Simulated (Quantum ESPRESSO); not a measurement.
# ThS in Quantum ESPRESSO: convergence with k mesh

The system is ThS.

```
CELL_PARAMETERS angstrom
0.00000 2.84100 2.84100
2.84100 0.00000 2.84100
2.84100 2.84100 0.00000
ATOMIC_POSITIONS crystal
Th 0.00000 0.00000 0.00000
S 0.50000 0.50000 0.50000
```

- Program: Quantum ESPRESSO 7.5
- Task: single point
- Functional: LDA
- Potentials or basis: unnamed-code NC SR LDA actinides with PseudoDojo
- Cutoff: 1660 eV
- Density cutoff: 6640 eV
- k mesh: 1 × 1 × 1
- Occupations: fermi-dirac, width 0.1 eV
- Spin: no spin polarisation

These are the settings of the first run; the series varies k mesh, with any setting tied to it.

Hardware: 2 MPI ranks on Arm Neoverse V1 (shared host).

Question: The values tried are 1 × 1 × 1, 2 × 2 × 2, 4 × 4 × 4, 5 × 5 × 5, 6 × 6 × 6, 7 × 7 × 7, 8 × 8 × 8, 10 × 10 × 10, 11 × 11 × 11, loosest first. From which on does the pressure stay within 0.1 GPa of the tightest run that finished?

Answer: From 8 × 8 × 8 on.

```csv
k mesh,"energy less the tightest run, at zero smearing (meV/atom)",pressure (GPa),gap on the mesh (eV),SCF cycles,CPU time (s)
1 × 1 × 1,3839.01,18.11,3.022,10,7.9
2 × 2 × 2,102.87,-1.54,0.000,10,19
4 × 4 × 4,-10.61,-3.62,0.000,11,46
5 × 5 × 5,21.35,-3.39,0.000,10,52
6 × 6 × 6,21.08,-3.34,0.000,10,80
7 × 7 × 7,-16.46,-3.83,0.000,10,100
8 × 8 × 8,4.48,-3.55,0.000,11,160
10 × 10 × 10,-5.36,-3.68,0.000,12,270
11 × 11 × 11,0.00,-3.60,0.000,11,290
```

Against the tightest run, the gap on the mesh stays within 0.01 eV from 2 × 2 × 2 on. Not settled before the last step: the energy (to 1 meV/atom). Meshes of other sizes hit other points, so gaps and Fermi surfaces needn't settle smoothly. The tightest run that finished is the yardstick and may itself not be fully converged.

Caveat, for the tightest run too: spin-orbit coupling is left out, which moves the levels of the heavy elements.
